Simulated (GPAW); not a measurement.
# Sn2Pt (Fm-3m) in GPAW: further runs

Aim: see how the results for Sn2Pt move with the level of theory and the settings. Levels: r2SCAN, PBE. Tasks: single point.

Everything below comes from runs of GPAW 26.7.0. Logs are shortened: lines on timing, memory, paths and dates and some standing lists are left out, and cuts for length are marked. The log counts tension as positive stress, the text compression.

## 1. Starting point

The structure is cubic, space group Fm-3m (No. 225). Conventional cell: a = 6.425 Å, b = 6.425 Å, c = 6.425 Å, α = 90.00°, β = 90.00°, γ = 90.00°. Pt (site symmetry m-3m) is surrounded by 8 Sn at 2.78 Å. Around Sn (site symmetry -43m) lie 4 Pt at 2.78 Å.

## 2. Single point, r2SCAN

run.py

```python
from ase.dft.bandgap import bandgap
from ase.io import write
from ase.spacegroup import crystal
from ase.units import GPa
from gpaw import GPAW, PW

# Pt 4a
# Sn 8c
atoms = crystal(['Pt', 'Sn'],
                basis=[[0.0, 0.0, 0.0],
                       [0.25, 0.25, 0.75]],
                spacegroup=225, setting=1,  # Fm-3m
                cellpar=[6.425, 6.425, 6.425, 90.0, 90.0, 90.0],
                primitive_cell=True)

calc = GPAW(mode=PW(450),
            xc='MGGA_X_R2SCAN+MGGA_C_R2SCAN',
            kpts={'size': (6, 6, 6), 'gamma': True},
            occupations={'name': 'fermi-dirac', 'width': 0.05},
            setups={'Pt': '10'},
            nbands=-14,
            maxiter=120,
            txt='gpaw.txt')
atoms.calc = calc
energy = atoms.get_potential_energy()
forces = atoms.get_forces()
stress = atoms.get_stress()
calc.write('gs.gpw')
write('result.traj', atoms)
print(f'Energy: {energy:.6f} eV')
print('Forces (eV/A):')
print(forces.round(4))
print('Stress (GPa):', (stress / GPa).round(3))
print('Fermi level:', round(calc.get_fermi_level(), 4), 'eV')
print(f'Gap: {bandgap(calc)[0]:.4f} eV, direct: {bandgap(calc, direct=True)[0]:.4f} eV')
```

Potentials or basis: GPAW PAW data sets (gpaw-data 1.2.1), other valence, pw.

Command:

```sh
> OMP_NUM_THREADS=1 python run.py
```

gpaw.txt:

```text
__  _  _
 | _ |_)|_||  |
 |__||  | ||/\| - 26.7.0

Input parameters:
  mode=PW(ecut=450.00000000000006),
  kpts=MonkhorstPack(size=(6, 6, 6), gamma=True),
  maxiter=120,
  nbands=-14,
  occupations=Occupations(name='fermi-dirac', width=0.05),
  setups={'Pt': '10'},
  xc=XC(name='MGGA_X_R2SCAN+MGGA_C_R2SCAN')

Diagonalizing LCAO Hamiltonian
Converting LCAO to pw mode

                      Sn

            Sn

       Pt

Atoms  # Å, Bohr magnetons
|   | symbol |        x |        y |        z |    initial magnetic moments |
|---|--------|----------|----------|----------|-----------------------------|
| 0 |     Pt | 0.000000 | 0.000000 | 0.000000 | ( 0.0000,  0.0000,  0.0000) |
| 1 |     Sn | 4.818750 | 4.818750 | 4.818750 | ( 0.0000,  0.0000,  0.0000) |
| 2 |     Sn | 1.606250 | 1.606250 | 1.606250 | ( 0.0000,  0.0000,  0.0000) |

Unit cell  # Å
| periodic |        x |        y |        z |  lengths |    angles |
|----------|----------|----------|----------|----------|-----------|
|      yes | 0.000000 | 3.212500 | 3.212500 | 4.543161 | 60.000000 |
|      yes | 3.212500 | 0.000000 | 3.212500 | 4.543161 | 60.000000 |
|      yes | 3.212500 | 3.212500 | 0.000000 | 4.543161 | 60.000000 |

Number of symmetries: 48
Symmetry operations  # r_c * U_cc + t_c -> r_c
|    | kind |            matrix            |
|----|------|------------------------------|
|  0 |  σ   |  1, 0, 0,  1, 0,-1,  1,-1, 0 |
|  1 |  C2  |  1, 0, 0,  1,-1, 0,  1, 0,-1 |
|  2 |  E   |  1, 0, 0,  0, 1, 0,  0, 0, 1 |
|  3 |  σ   |  1, 0, 0,  0, 0, 1,  0, 1, 0 |
|  4 |  C4  |  1, 0,-1,  1, 0, 0,  1,-1, 0 |
|  5 |  S6  |  1, 0,-1,  1,-1, 0,  1, 0, 0 |
|  6 |  σ   |  1, 0,-1,  0, 1,-1,  0, 0,-1 |
|  7 |  C3  |  1, 0,-1,  0, 0,-1,  0, 1,-1 |
|  8 |  S6  |  1,-1, 0,  1, 0, 0,  1, 0,-1 |
|  9 |  C4  |  1,-1, 0,  1, 0,-1,  1, 0, 0 |
| 10 |  C3  |  1,-1, 0,  0,-1, 1,  0,-1, 0 |
| 11 |  σ   |  1,-1, 0,  0,-1, 0,  0,-1, 1 |
| 12 |  σ   |  0, 1, 0,  1, 0, 0,  0, 0, 1 |
| 13 |  C4  |  0, 1, 0,  0, 1,-1, -1, 1, 0 |
| 14 |  C3  |  0, 1, 0,  0, 0, 1,  1, 0, 0 |
| 15 |  S6  |  0, 1, 0, -1, 1, 0,  0, 1,-1 |
| 16 |  C2  |  0, 1,-1,  1, 0,-1,  0, 0,-1 |
| 17 |  σ   |  0, 1,-1,  0, 1, 0, -1, 1, 0 |
| 18 |  S4  |  0, 1,-1,  0, 0,-1,  1, 0,-1 |
| 19 |  C4  |  0, 1,-1, -1, 1, 0,  0, 1, 0 |
| 20 |  C3  |  0, 0, 1,  1, 0, 0,  0, 1, 0 |
| 21 |  σ   |  0, 0, 1,  0, 1, 0,  1, 0, 0 |
| 22 |  S6  |  0, 0, 1,  0,-1, 1, -1, 0, 1 |
| 23 |  C4  |  0, 0, 1, -1, 0, 1,  0,-1, 1 |
| 24 |  S4  |  0, 0,-1,  1, 0,-1,  0, 1,-1 |
| 25 |  C3  |  0, 0,-1,  0, 1,-1,  1, 0,-1 |
| 26 |  C2  |  0, 0,-1,  0,-1, 0, -1, 0, 0 |
| 27 |  S6  |  0, 0,-1, -1, 0, 0,  0,-1, 0 |
| 28 |  S4  |  0,-1, 1,  1,-1, 0,  0,-1, 0 |
| 29 |  C4  |  0,-1, 1,  0, 0, 1, -1, 0, 1 |
| 30 |  C2  |  0,-1, 1,  0,-1, 0,  1,-1, 0 |
| 31 |  σ   |  0,-1, 1, -1, 0, 1,  0, 0, 1 |
| 32 |  C3  |  0,-1, 0,  1,-1, 0,  0,-1, 1 |
| 33 |  S6  |  0,-1, 0,  0, 0,-1, -1, 0, 0 |
| 34 |  S4  |  0,-1, 0,  0,-1, 1,  1,-1, 0 |
| 35 |  C2  |  0,-1, 0, -1, 0, 0,  0, 0,-1 |
| 36 |  C2  | -1, 1, 0,  0, 1, 0,  0, 1,-1 |
| 37 |  S6  | -1, 1, 0,  0, 1,-1,  0, 1, 0 |
| 38 |  S4  | -1, 1, 0, -1, 0, 1, -1, 0, 0 |
| 39 |  C3  | -1, 1, 0, -1, 0, 0, -1, 0, 1 |
| 40 |  S6  | -1, 0, 1,  0, 0, 1,  0,-1, 1 |
| 41 |  C2  | -1, 0, 1,  0,-1, 1,  0, 0, 1 |
| 42 |  C3  | -1, 0, 1, -1, 1, 0, -1, 0, 0 |
| 43 |  S4  | -1, 0, 1, -1, 0, 0, -1, 1, 0 |
| 44 |  C2  | -1, 0, 0,  0, 0,-1,  0,-1, 0 |
| 45 |  i   | -1, 0, 0,  0,-1, 0,  0, 0,-1 |
| 46 |  σ   | -1, 0, 0, -1, 1, 0, -1, 0, 1 |
| 47 |  C2  | -1, 0, 0, -1, 0, 1, -1, 1, 0 |

BZ-sampling:
  Number of BZ points: 216
  Number of IBZ points: 16

  Monkhorst-Pack size: [6, 6, 6]
  Monkhorst-Pack shift: [0.08333333333333333, 0.08333333333333333, 0.08333333333333333]

K-points  # in reciprocal-cell coordinates
|     |                                coordinates |     weight |
|-----|--------------------------------------------|------------|
|   0 | (  0.00000000,   0.00000000,   0.00000000) | 0.00462963 |
|   1 | (  0.16666667,   0.16666667,   0.00000000) | 0.02777778 |
|   2 | (  0.16666667,   0.16666667,   0.16666667) | 0.03703704 |
|   3 | (  0.33333333,   0.16666667,   0.16666667) | 0.05555556 |
|   4 | (  0.33333333,   0.33333333,  -0.33333333) | 0.05555556 |
|   5 | (  0.33333333,   0.33333333,   0.00000000) | 0.02777778 |
|   6 | (  0.33333333,   0.33333333,   0.16666667) | 0.11111111 |
|   7 | (  0.33333333,   0.33333333,   0.33333333) | 0.03703704 |
|   8 | (  0.50000000,   0.33333333,  -0.33333333) | 0.11111111 |
|   9 | (  0.50000000,   0.33333333,  -0.16666667) | 0.05555556 |
| ... |                                            |            |
|  15 | (  0.50000000,   0.50000000,   0.50000000) | 0.01851852 |

Plane wave coefficients: 1459
Cutoff: 450.00000000000006 eV

Spin-components: 1 (collinear spins)
Bands:           33
Projectors:      18
Spin-degeneracy: 2
Datatype:        complex128

Parallelization:
  kpt:    1
  domain: 1
  band:   1

Density:
  Valence electrons: 38.0
  Components: 1
  Grid points: [24 24 24]
  Charge: 0.0  # |e|

Potential:
  Grid points: [24 24 24]

species:
  Pt:
    name:    Platinum
    Z:       78.0
    valence: 10
    core:    68
    charge:  0.0  # [|e|]
    compensation charges:
      type: gauss
      rc: 0.38  # [Å]
      lmax: 2
    cutoffs:
      filter: 2.51  # [Å]
      core: 2.91  # [Å]
    projectors
    | kind |    occ | energy [eV] | rcut [Å] |
    |------|--------|-------------|----------|
    |   6s |  1.000 |      -5.628 |    1.323 |
    |   6p |  0.000 |      -0.845 |    1.429 |
    |   5d |  9.000 |      -6.153 |    1.217 |
    |    s |        |      21.583 |    1.323 |
    |    p |        |      26.366 |    1.429 |
    |    d |        |      21.058 |    1.217 |

    Using partial waves for Pt as LCAO basis

  Sn:
    name:    Tin
    Z:       50.0
    valence: 14
    core:    36
    charge:  0.0  # [|e|]
    compensation charges:
      type: gauss
      rc: 0.38  # [Å]
      lmax: 2
    cutoffs:
      filter: 2.23  # [Å]
      core: 2.35  # [Å]
    projectors
    | kind |    occ | energy [eV] | rcut [Å] |
    |------|--------|-------------|----------|
    |   5s |  2.000 |     -10.538 |    1.201 |
    |   5p |  2.000 |      -3.696 |    1.270 |
    |   4d | 10.000 |     -25.845 |    1.185 |
    |    s |        |      16.674 |    1.201 |
    |    p |        |      23.515 |    1.270 |
    |    d |        |       1.367 |    1.185 |

    Using partial waves for Sn as LCAO basis

Reference energy: -836396.749385  # eV

eigensolver:
  PPCG
  Converge bands: occupied
  niter=2

density mixing:
  MSR1-Mixer
  Pratt-step length: 0.05
  Maximum mixing coefficient: 0.75
  Old densities: 10
  SVD Regularization: 0.005
  Good broyden scale: 1.0
  Trust region scale: 1.0
  Backstep threshold: 4.0
  History deletion threshold: 6.0
  Fourier metric: weight=20.0, sigma=0.015

occupation numbers:
  Fermi-Dirac:
    width: 0.0500  # eV

poisson solver:
  ecut: 3600.0000000000005  # eV

xc functional:
  name: MGGA_X_R2SCAN+MGGA_C_R2SCAN with 2 nearest neighbor stencil

convergence criteria:
- Maximum [total energy] change in last 3 cyles: 0.0005 eV / valence electron
- Maximum integral of absolute [dens]ity change: 0.0001 electrons / valence electron
- Maximum integral of absolute [eigenst]ate change: 4e-08 eV^2 / valence electron
maximum number of iterations: 120

SCF iterations
|iter     | |      energy | eigst |  dens |
|---------|-|-------------|-------|-------|
|iter:   1| |  -64.405563 | +0.17 |       |
|iter:   2| |  -60.270453 | -1.29 | -1.26 |
|iter:   3| |  -60.272163 | -2.50 | -1.31 |
|iter:   4| |  -60.238638 | -2.52 | -1.43 |
|iter:   5| |  -60.242128 | -2.71 | -1.74 |
|iter:   6| |  -60.244976c| -4.08 | -2.38 |
|iter:   7| |  -60.246476c| -4.37 | -2.63 |
|iter:   8| |  -60.246480c| -5.00 | -3.03 |
|iter:   9| |  -60.246453c| -5.82 | -3.21 |
|iter:  10| |  -60.246450c| -6.12 | -3.49 |
|iter:  11| |  -60.246453c| -7.79c| -4.45c|

Converged in 11 steps
Energy contributions relative to reference atoms: (reference = -836396.749385)

Energy contributions:
  Kinetic:          31.523128
  Coulomb:         -29.957439
  Zero:              0.012270
  External:          0.000000
  Xc:              -61.814569
  Entropy:          -0.019686
  Spinorbit:         0.000000
  ----------------------------
  Free energy:     -60.256297
  Extrapolated:    -60.246453

dipole moment: (-23.622725, -23.622725, -23.622725)  # |e|*Ang

Fermi level: 9.240
Eigenvalues  # (at kpt = [0.000, 0.000, 0.000])
| band index |      eig [eV] | occ [0-2] |
|------------|---------------|-----------|
|          0 |       -13.501 |     2.000 |
|        ... |               |           |
|          9 |       -13.110 |     2.000 |
|         10 |        -3.136 |     2.000 |
|         11 |         3.575 |     2.000 |
|         12 |         3.575 |     2.000 |
|         13 |         3.575 |     2.000 |
|         14 |         5.304 |     2.000 |
[... 8 lines left out ...]
|         23 |        13.541 |     0.000 |
|         24 |        13.541 |     0.000 |
|        ... |               |           |
|         32 |        27.317 |     0.000 |

No gap
No difference between direct/indirect transitions

Forces  # eV/Ang
|       x |        y |        z |
|---------|----------|----------|
| 0.00000 | -0.00000 | -0.00000 |  # Pt   0
| 0.00000 | -0.00000 | -0.00000 |  # Sn   1
| 0.00000 |  0.00000 | -0.00000 |  # Sn   2

Stress tensor  # eV/Ang^3
|         x |         y |         z |
|-----------|-----------|-----------|
| -0.005087 |  0.000000 | -0.000000 |
|  0.000000 | -0.005087 |  0.000000 |
| -0.000000 |  0.000000 | -0.005087 |

# Writing to gs.gpw (mode='')
```

Run time: 33 s. Hardware: 1 thread of Intel Xeon 6975P-C (Granite Rapids), shared host; peak memory 0.36 GiB.

What came out:

```yaml
Free_energy: -60.2563 eV
Pressure: 0.8 GPa
Band_gap_on_the_k_mesh: none (metal or under the smearing width)
```

Caveat: the cutoff is short for stress and forces, so pressures can be off by a GPa or more; the PAW data sets were made with another functional, which shifts forces and pressure a little. Spin-orbit coupling is left out, which matters for the levels of Pt.

## 3. Single point, PBE

run.py

```python
from ase.dft.bandgap import bandgap
from ase.io import read, write
from ase.units import GPa
from gpaw import GPAW, PW

atoms = read('POSCAR')

calc = GPAW(mode=PW(400),
            xc='PBE',
            kpts={'size': (6, 6, 6), 'gamma': True},
            occupations={'name': 'fermi-dirac', 'width': 0.05},
            nbands=36,
            maxiter=120,
            txt='gpaw.txt')
atoms.calc = calc
energy = atoms.get_potential_energy()
forces = atoms.get_forces()
stress = atoms.get_stress()
calc.write('gs.gpw')
write('result.traj', atoms)
print(f'Energy: {energy:.6f} eV')
print('Forces (eV/A):')
print(forces.round(4))
print('Stress (GPa):', (stress / GPa).round(3))
print('Fermi level:', round(calc.get_fermi_level(), 4), 'eV')
print(f'Gap: {bandgap(calc)[0]:.4f} eV, direct: {bandgap(calc, direct=True)[0]:.4f} eV')
```

POSCAR

```
Sn2Pt
1.0
    0.0000000000      3.2125000000      3.2125000000
    3.2125000000      0.0000000000      3.2125000000
    3.2125000000      3.2125000000      0.0000000000
Pt Sn
1 2
Direct
    0.0000000000      0.0000000000      0.0000000000
    0.7500000000      0.7500000000      0.7500000000
    0.2500000000      0.2500000000      0.2500000000
```

Potentials or basis: GPAW PAW data sets (gpaw-data 1.2.1), pw.

Command:

```sh
> OMP_NUM_THREADS=1 python run.py
```

Run time: 14 s. Hardware: 1 thread of Arm Neoverse V2, shared host; peak memory 0.15 GiB.

The run converged, but some of its settings lie outside the range that counts as converged, so its numbers aren't taken as properties of the crystal.

What came out:

| Item | Value |
| --- | --- |
| Free energy | -15.4810 eV |
| Pressure | 2.1 GPa |
| Band gap on the k mesh | none (metal or under the smearing width) |

Caveat: the cutoff is short for stress and forces, so pressures can be off by a GPa or more.
